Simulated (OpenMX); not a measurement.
# Nb (Im-3m) in OpenMX: further runs

Runs on Nb. Level: PBE. Tasks: band structure, single point, equation of state.

Program: OpenMX 3.8.5. These are calculated values, not measurements. Logs are shortened: lines on timing, memory, paths and dates and some standing lists are left out, and cuts for length are marked.

**Measured values to compare with.**

“Pressure effects on the electronic structure and superconductivity of (TaNb)0.67(HfZrTi)0.33 high entropy alloy”, 2019, arxiv:1910.08312 quotes, for a bulk crystal of Nb: bulk modulus 169 GPa.

The runs below are set against these values where they give the same quantity.

## Step 1: The structure

Symmetry: Im-3m, No. 229, cubic system. Conventional cell: a = 3.328 Å, b = 3.328 Å, c = 3.328 Å, α = 90.00°, β = 90.00°, γ = 90.00°. Around Nb (site symmetry m-3m) lie 8 Nb at 2.88 Å.

## Step 2: Band structure, PBE

Contents of Nb.dat:

```
System.CurrrentDirectory             ./
System.Name                          Nb
DATA.PATH                            ./DFT_DATA13
level.of.stdout                      1
level.of.fileout                     0
Species.Number                       1
<Definition.of.Atomic.Species
  Nb  Nb7.0-s3p2d1           Nb_PBE13
Definition.of.Atomic.Species>

Atoms.Number                         1
Atoms.SpeciesAndCoordinates.Unit     FRAC
<Atoms.SpeciesAndCoordinates
    1  Nb    0.0000000000    0.0000000000    0.0000000000   6.500  6.500
Atoms.SpeciesAndCoordinates>

Atoms.UnitVectors.Unit               Ang
<Atoms.UnitVectors
    -1.6639500000    1.6639500000    1.6639500000
     1.6639500000   -1.6639500000    1.6639500000
     1.6639500000    1.6639500000   -1.6639500000
Atoms.UnitVectors>

scf.XcType                           GGA-PBE
scf.SpinPolarization                 off
scf.ElectronicTemperature            580.226
scf.energycutoff                     400.0
scf.maxIter                          100
scf.EigenvalueSolver                 band
scf.Kgrid                            11 11 11
scf.Mixing.Type                      rmm-diisk
scf.Init.Mixing.Weight               0.05
scf.Min.Mixing.Weight                0.001
scf.Max.Mixing.Weight                0.3
scf.Mixing.History                   25
scf.Mixing.StartPulay                8
scf.criterion                        1.0e-8
scf.stress.tensor                    on
MD.Type                              nomd
Band.dispersion                      on
Band.Nkpath                          6
<Band.kpath
   17   0.000000  0.000000  0.000000    0.500000 -0.500000  0.500000  G H
   12   0.500000 -0.500000  0.500000    0.000000  0.000000  0.500000  H N
   12   0.000000  0.000000  0.500000    0.000000  0.000000  0.000000  N G
   15   0.000000  0.000000  0.000000    0.250000  0.250000  0.250000  G P
   15   0.250000  0.250000  0.250000    0.500000 -0.500000  0.500000  P H
    9   0.250000  0.250000  0.250000    0.000000  0.000000  0.500000  P N
Band.kpath>
```

Potentials or basis: OpenMX 2013 PBE set, Nb7.0-s3p2d1, grid cutoff 400 Ry.

Command:

```sh
$ openmx Nb.dat -nt 1 > Nb.std
```

Nb.out:

```text
Required cutoff energy (Ryd) for 3D-grids = 400.0000
      Used cutoff energy (Ryd) for 3D-grids = 391.2980, 391.2980, 391.2980
  Num. of grids of a-, b-, and c-axes = 28, 28, 28

  Num.Grid1.    28
  Num.Grid2.    28
  Num.Grid3.    28

  Cell_Volume =    124.359026819732 (Bohr^3)
  GridVol     =      0.005665043131 (Bohr^3)
  Cell vectors (bohr) of the grid cell (gtv)
    gtv_a = -0.112300341382,  0.112300341382,  0.112300341382
    gtv_b =  0.112300341382, -0.112300341382,  0.112300341382
    gtv_c =  0.112300341382,  0.112300341382, -0.112300341382
    |gtv_a| =  0.194509896981
    |gtv_b| =  0.194509896981
    |gtv_c| =  0.194509896981

***********************************************************

***********************************************************
                  SCF history at MD= 1
***********************************************************

   SCF=   1  NormRD=  1.000000000000  Uele= -14.067989782559
   SCF=   2  NormRD=  0.364823519788  Uele= -14.090221383518
   SCF=   3  NormRD=  0.338193146941  Uele= -14.112663536349
   SCF=   4  NormRD=  0.211475367397  Uele= -14.220104355002
   SCF=   5  NormRD=  0.135251088353  Uele= -14.282718843722
   SCF=   6  NormRD=  0.088588266902  Uele= -14.319108160631
   SCF=   7  NormRD=  0.059315608688  Uele= -14.340218026407
   SCF=   8  NormRD=  0.040436371325  Uele= -14.352455669925
   SCF=   9  NormRD=  0.003191632954  Uele= -14.370137054544
   SCF=  10  NormRD=  0.000069873029  Uele= -14.369425591511
   SCF=  11  NormRD=  0.000005544057  Uele= -14.369438520882
   SCF=  12  NormRD=  0.000001260387  Uele= -14.369436132885
   SCF=  13  NormRD=  0.000000281239  Uele= -14.369435139510
   SCF=  14  NormRD=  0.000000006844  Uele= -14.369435318968
   SCF=  15  NormRD=  0.000000000168  Uele= -14.369435314823

***********************************************************
        Total energy (Hartree) at MD = 1
***********************************************************

  Uele.        -14.369435314823

  Ukin.         17.862955880269
  UH0.        -808.552257070727
  UH1.           0.003988896203
  Una.         -30.098486080727
  Unl.           7.521461272626
  Uxc0.         -4.406735104300
  Uxc1.         -4.406735104300
  Ucore.       763.547617222232
  Uhub.          0.000000000000
  Ucs.           0.000000000000
  Uzs.           0.000000000000
  Uzo.           0.000000000000
  Uef.           0.000000000000
  UvdW           0.000000000000
  Utot.        -58.528190088725

  Note:

  Utot = Ukin+UH0+UH1+Una+Unl+Uxc0+Uxc1+Ucore+Uhub+Ucs+Uzs+Uzo+Uef+UvdW

  Uene:   band energy
  Ukin:   kinetic energy
  UH0:    electric part of screened Coulomb energy
  UH1:    difference electron-electron Coulomb energy
  Una:    neutral atom potential energy
  Unl:    non-local potential energy
  Uxc0:   exchange-correlation energy for alpha spin
  Uxc1:   exchange-correlation energy for beta spin
  Ucore:  core-core Coulomb energy
  Uhub:   LDA+U energy
  Ucs:    constraint energy for spin orientation
  Uzs:    Zeeman term for spin magnetic moment
  Uzo:    Zeeman term for orbital magnetic moment
  Uef:    electric energy by electric field
  UvdW:   semi-empirical vdW energy

  (see also PRB 72, 045121(2005) for the energy contributions)

  Chemical potential (Hartree)      -0.258227818680

***********************************************************
           Eigenvalues (Hartree) of SCF KS-eq.
***********************************************************

   Chemical Potential (Hatree) =  -0.25822781868040
   Number of States            =  12.99999999999999
   Eigenvalues
              Up-spin           Down-spin

   kloop=0
   k1=  -0.45454 k2=  -0.45455 k3=  -0.45454

    1   -2.24759117894001  -2.24759117894001
    2   -1.38781866949477  -1.38781866949477
    3   -1.38781856847550  -1.38781856847550
    4   -1.38271883865033  -1.38271883865033
    5   -0.37635669055231  -0.37635669055231
    6   -0.37635657069601  -0.37635657069601
    7   -0.13665279197589  -0.13665279197589
    8   -0.07743034374632  -0.07743034374632
    9   -0.07742897793099  -0.07742897793099
   10    0.11154398219806   0.11154398219806
   11    0.11154602165679   0.11154602165679
   12    0.13092247374528   0.13092247374528
   13    0.89451813625305   0.89451813625305
   [... 1 higher levels ...]

   kloop=1
   k1=  -0.45454 k2=  -0.45455 k3=  -0.36363

    1   -2.24871533144926  -2.24871533144926
    2   -1.39154256032863  -1.39154256032863
    3   -1.38575188791054  -1.38575188791054
    4   -1.37666399574033  -1.37666399574033
    5   -0.35838731721352  -0.35838731721352
    6   -0.34944829167702  -0.34944829167702
    7   -0.20852779474586  -0.20852779474586
    8   -0.13017010199188  -0.13017010199188
    9   -0.07049228465888  -0.07049228465888
   10    0.09051959977831   0.09051959977831
   11    0.14571202406835   0.14571202406835
   12    0.19959942757360   0.19959942757360
   13    1.15040606601047   1.15040606601047
   [... 1 higher levels ...]

   [... 663 further k-points ...]

   kloop=665
   k1=   0.00000 k2=  -0.00000 k3=   0.00000

    1   -2.26128463852924  -2.26128463852924
    2   -1.35681243900934  -1.35681243900934
    3   -1.35681238323966  -1.35681238323966
    4   -1.35666056205602  -1.35666056205602
    5   -0.47099198603198  -0.47099198603198
    6   -0.24683123763896  -0.24683123763896
    7   -0.24628182300330  -0.24628182300330
    8   -0.24628175979040  -0.24628175979040
    9   -0.14017319774494  -0.14017319774494
   10   -0.14017319263360  -0.14017319263360
   11    2.00295393389980   2.00295393389980
   12    2.00326779775930   2.00326779775930
   13    2.00326783215050   2.00326783215050
   [... 1 higher levels ...]

***********************************************************
                   Mulliken populations
***********************************************************

  Total spin moment (muB)   0.000000000

                    Up spin      Down spin     Sum           Diff
      1   Nb      6.500000000  6.500000000  13.000000000   0.000000000

 Sum of MulP: up   =     6.50000 down          =     6.50000
              total=    13.00000 ideal(neutral)=    13.00000

  Decomposed Mulliken populations

    1   Nb          Up spin      Down spin     Sum           Diff
            multiple
  s           0    0.999855308  0.999855308   1.999710616   0.000000000
   sum over m      0.999855308  0.999855308   1.999710616   0.000000000
  s           1    0.268230719  0.268230719   0.536461437   0.000000000
   sum over m      0.268230719  0.268230719   0.536461437   0.000000000
  s           2    0.016556334  0.016556334   0.033112668   0.000000000
   sum over m      0.016556334  0.016556334   0.033112668   0.000000000
   sum over m+mul  1.284642361  1.284642361   2.569284722   0.000000000
  px          0    0.994084564  0.994084564   1.988169128   0.000000000
  py          0    0.994084563  0.994084563   1.988169127   0.000000000
  pz          0    0.994084564  0.994084564   1.988169128   0.000000000
   sum over m      2.982253691  2.982253691   5.964507383   0.000000000
  px          1    0.079512725  0.079512725   0.159025449   0.000000000
  py          1    0.079512701  0.079512701   0.159025403   0.000000000
  pz          1    0.079512685  0.079512685   0.159025371   0.000000000
   sum over m      0.238538111  0.238538111   0.477076223   0.000000000
   sum over m+mul  3.220791803  3.220791803   6.441583606   0.000000000
  d3z^2-r^2   0    0.351303370  0.351303370   0.702606740   0.000000000
  dx^2-y^2    0    0.351303308  0.351303308   0.702606615   0.000000000
  dxy         0    0.430653105  0.430653105   0.861306209   0.000000000
  dxz         0    0.430652940  0.430652940   0.861305880   0.000000000
  dyz         0    0.430653114  0.430653114   0.861306228   0.000000000
   sum over m      1.994565836  1.994565836   3.989131672   0.000000000
   sum over m+mul  1.994565836  1.994565836   3.989131672   0.000000000

***********************************************************
       xyz-coordinates (Ang) and forces (Hartree/Bohr)
***********************************************************

<coordinates.forces
  1
    1    Nb     0.00000   0.00000   0.00000  -0.000000000000  0.000000000000 -0.000000000000
coordinates.forces>

***********************************************************
       Fractional coordinates of the final structure
***********************************************************

     1     Nb     0.00000000000000   0.00000000000000   0.00000000000000
```

It took 26 s on 1 thread of Arm Neoverse V1, shared host; peak memory 0.35 GiB.

What came out:

```yaml
Free_energy: -1592.6483 eV
Pressure: -0.7 GPa
Band_gap_along_the_path: none (metal or under the smearing width)
```

Levels at the corners of the path, in eV from the Fermi level:
| point | band 4 | band 5 | band 6 | band 7 | band 8 | band 9 |
| --- | --- | --- | --- | --- | --- | --- |
| Γ | -29.89 | -5.79 | 0.31 | 0.33 | 0.33 | 3.21 |
| H | -30.71 | -3.55 | -3.55 | 5.35 | 5.36 | 5.36 |
| N | -29.93 | -3.58 | -1.57 | 2.27 | 3.18 | 3.85 |
| Γ | -29.89 | -5.79 | 0.31 | 0.33 | 0.33 | 3.21 |
| P | -30.56 | -1.08 | -1.07 | -1.07 | 3.94 | 3.94 |
| H|P | -30.71 | -3.55 | -3.55 | 5.35 | 5.36 | 5.36 |
| N | -29.93 | -3.58 | -1.57 | 2.27 | 3.18 | 3.85 |

Caveat: the basis of atomic orbitals isn't converged, which shifts pressures, moduli and gaps.

## Step 3: Single point, PBE, 18.43 Å³/atom

Nb.dat: that of step 2 with these lines changed.

```diff
@@ -37,13 +37,2 @@
 scf.criterion                        1.0e-8
-scf.stress.tensor                    on
 MD.Type                              nomd
-Band.dispersion                      on
-Band.Nkpath                          6
-<Band.kpath
-   17   0.000000  0.000000  0.000000    0.500000 -0.500000  0.500000  G H
-   12   0.500000 -0.500000  0.500000    0.000000  0.000000  0.500000  H N
-   12   0.000000  0.000000  0.500000    0.000000  0.000000  0.000000  N G
-   15   0.000000  0.000000  0.000000    0.250000  0.250000  0.250000  G P
-   15   0.250000  0.250000  0.250000    0.500000 -0.500000  0.500000  P H
-    9   0.250000  0.250000  0.250000    0.000000  0.000000  0.500000  P N
-Band.kpath>
```

Potentials or basis: OpenMX 2013 PBE set, Nb7.0-s3p2d1, fixed grid of 28 × 28 × 28 points.

Command:

```sh
$ openmx Nb.dat -nt 1 > Nb.std
```

Wall time 24 s (1 thread of Arm Neoverse V1, shared host); peak memory 0.35 GiB.

Results (log left out):

```yaml
Free_energy: -1592.6483 eV
Band_gap_on_the_k_mesh: none (metal or under the smearing width)
```

Caveat: the basis of atomic orbitals isn't converged, which shifts pressures, moduli and gaps.

## Step 4: Single point, PBE, 18.06 Å³/atom (volume scaled by 0.98)

Nb.dat: that of step 3 with these lines changed.

```diff
@@ -18,5 +18,5 @@
 <Atoms.UnitVectors
-    -1.6639500000    1.6639500000    1.6639500000
-     1.6639500000   -1.6639500000    1.6639500000
-     1.6639500000    1.6639500000   -1.6639500000
+    -1.6527822138    1.6527822138    1.6527822138
+     1.6527822138   -1.6527822138    1.6527822138
+     1.6527822138    1.6527822138   -1.6527822138
 Atoms.UnitVectors>
@@ -26,3 +26,2 @@
 scf.ElectronicTemperature            580.226
-scf.energycutoff                     400.0
 scf.maxIter                          100
@@ -38 +37,3 @@
 MD.Type                              nomd
+scf.Ngrid                            28 28 28
+scf.energycutoff                     400.0
```

Command:

```sh
$ openmx Nb.dat -nt 1 > Nb.std
```

Wall time 28 s (1 thread of Arm Neoverse V1, shared host); peak memory 0.36 GiB.

Results (log left out):

* Free energy: -1592.6453 eV
* Band gap on the k mesh: none (metal or under the smearing width)

Caveat: the basis of atomic orbitals isn't converged, which shifts pressures, moduli and gaps.

## Step 5: Single point, PBE, 18.80 Å³/atom (volume scaled by 1.02)

Nb.dat: that of step 4 with these lines changed.

```diff
@@ -18,5 +18,5 @@
 <Atoms.UnitVectors
-    -1.6527822138    1.6527822138    1.6527822138
-     1.6527822138   -1.6527822138    1.6527822138
-     1.6527822138    1.6527822138   -1.6527822138
+    -1.6749698576    1.6749698576    1.6749698576
+     1.6749698576   -1.6749698576    1.6749698576
+     1.6749698576    1.6749698576   -1.6749698576
 Atoms.UnitVectors>
```

Command:

```sh
$ openmx Nb.dat -nt 1 > Nb.std
```

It took 23 s on 1 thread of Arm Neoverse V1, shared host; peak memory 0.34 GiB.

The run converged. Its results:

| Property | Result |
| --- | --- |
| Free energy | -1592.6426 eV |
| Band gap on the k mesh | none (metal or under the smearing width) |

Caveat: the basis of atomic orbitals isn't converged, which shifts pressures, moduli and gaps.

## Step 6: Single point, PBE, 17.69 Å³/atom (volume scaled by 0.96)

Nb.dat: that of step 5 with these lines changed.

```diff
@@ -18,5 +18,5 @@
 <Atoms.UnitVectors
-    -1.6749698576    1.6749698576    1.6749698576
-     1.6749698576   -1.6749698576    1.6749698576
-     1.6749698576    1.6749698576   -1.6749698576
+    -1.6414614324    1.6414614324    1.6414614324
+     1.6414614324   -1.6414614324    1.6414614324
+     1.6414614324    1.6414614324   -1.6414614324
 Atoms.UnitVectors>
```

Potentials or basis: OpenMX 2013 PBE set, Nb7.0-s3p2d1, fixed grid of 28 × 28 × 28 points.

Command:

```sh
$ openmx Nb.dat -nt 1 > Nb.std
```

Wall time 28 s (1 thread of Arm Neoverse V1, shared host); peak memory 0.37 GiB.

It converged, with:

```yaml
Free_energy: -1592.6328 eV
Band_gap_on_the_k_mesh: none (metal or under the smearing width)
```

Caveat: the basis of atomic orbitals isn't converged, which shifts pressures, moduli and gaps.

## Step 7: Single point, PBE, 19.17 Å³/atom (volume scaled by 1.04)

Nb.dat: that of step 6 with these lines changed.

```diff
@@ -18,5 +18,5 @@
 <Atoms.UnitVectors
-    -1.6414614324    1.6414614324    1.6414614324
-     1.6414614324   -1.6414614324    1.6414614324
-     1.6414614324    1.6414614324   -1.6414614324
+    -1.6858465900    1.6858465900    1.6858465900
+     1.6858465900   -1.6858465900    1.6858465900
+     1.6858465900    1.6858465900   -1.6858465900
 Atoms.UnitVectors>
```

Command:

```sh
$ openmx Nb.dat -nt 1 > Nb.std
```

Wall time 23 s (1 thread of Arm Neoverse V1, shared host); peak memory 0.34 GiB.

Results (log left out):

```
Free energy            : -1592.6292 eV
Band gap on the k mesh : none (metal or under the smearing width)
```

Caveat: the basis of atomic orbitals isn't converged, which shifts pressures, moduli and gaps.

## Step 8: Single point, PBE, 17.32 Å³/atom (volume scaled by 0.94)

Nb.dat: that of step 7 with these lines changed.

```diff
@@ -18,5 +18,5 @@
 <Atoms.UnitVectors
-    -1.6858465900    1.6858465900    1.6858465900
-     1.6858465900   -1.6858465900    1.6858465900
-     1.6858465900    1.6858465900   -1.6858465900
+    -1.6299823056    1.6299823056    1.6299823056
+     1.6299823056   -1.6299823056    1.6299823056
+     1.6299823056    1.6299823056   -1.6299823056
 Atoms.UnitVectors>
```

Command:

```sh
$ openmx Nb.dat -nt 1 > Nb.std
```

It took 28 s on 1 thread of Arm Neoverse V1, shared host; peak memory 0.37 GiB.

The run converged. Its results:

```yaml
Free_energy: -1592.6101 eV
Band_gap_on_the_k_mesh: none (metal or under the smearing width)
```

Caveat: the basis of atomic orbitals isn't converged, which shifts pressures, moduli and gaps.

## Step 9: Single point, PBE, 19.53 Å³/atom (volume scaled by 1.06)

Nb.dat: that of step 8 with these lines changed.

```diff
@@ -18,5 +18,5 @@
 <Atoms.UnitVectors
-    -1.6299823056    1.6299823056    1.6299823056
-     1.6299823056   -1.6299823056    1.6299823056
-     1.6299823056    1.6299823056   -1.6299823056
+    -1.6965847559    1.6965847559    1.6965847559
+     1.6965847559   -1.6965847559    1.6965847559
+     1.6965847559    1.6965847559   -1.6965847559
 Atoms.UnitVectors>
```

Potentials or basis: OpenMX 2013 PBE set, Nb7.0-s3p2d1, fixed grid of 28 × 28 × 28 points.

Command:

```sh
$ openmx Nb.dat -nt 1 > Nb.std
```

Run time: 22 s. Hardware: 1 thread of Arm Neoverse V1, shared host; peak memory 0.34 GiB.

The run converged. Its results:

- Free energy: -1592.6087 eV
- Band gap on the k mesh: none (metal or under the smearing width)

Caveat: the basis of atomic orbitals isn't converged, which shifts pressures, moduli and gaps.

## Step 10: Equation of state, PBE

Potentials or basis: OpenMX 2013 PBE set, Nb7.0-s3p2d1, fixed grid of 28 × 28 × 28 points.

No new run: the results of the series are fitted here.

What came out:

* Equilibrium volume: 18.37 Å³/atom
* Bulk modulus: 189 GPa
* Pressure derivative of the bulk modulus: 3.8

Energy against volume, from the lowest point:
```
volume (Å³/atom)  energy (meV/atom)
          17.322              38.27
          17.691              15.52
          18.060               2.99
          18.428               0.00
          18.797               5.75
          19.165              19.10
          19.534              39.66
```

Caveat: volumes in these bases differ from converged ones by about 1 %, for some elements by several; the basis of atomic orbitals isn't converged, which shifts pressures, moduli and gaps.

## Step 11: Comparison with measurements

Step 10. Against the measured bulk modulus of Nb, 169 GPa (quoted in “Pressure effects on the electronic structure and superconductivity of (TaNb)0.67(HfZrTi)0.33 high entropy alloy”, 2019, arxiv:1910.08312), the calculated 189 GPa is off by +11.9 %. The fit is for a static lattice scaled at fixed shape and fixed fractional positions.
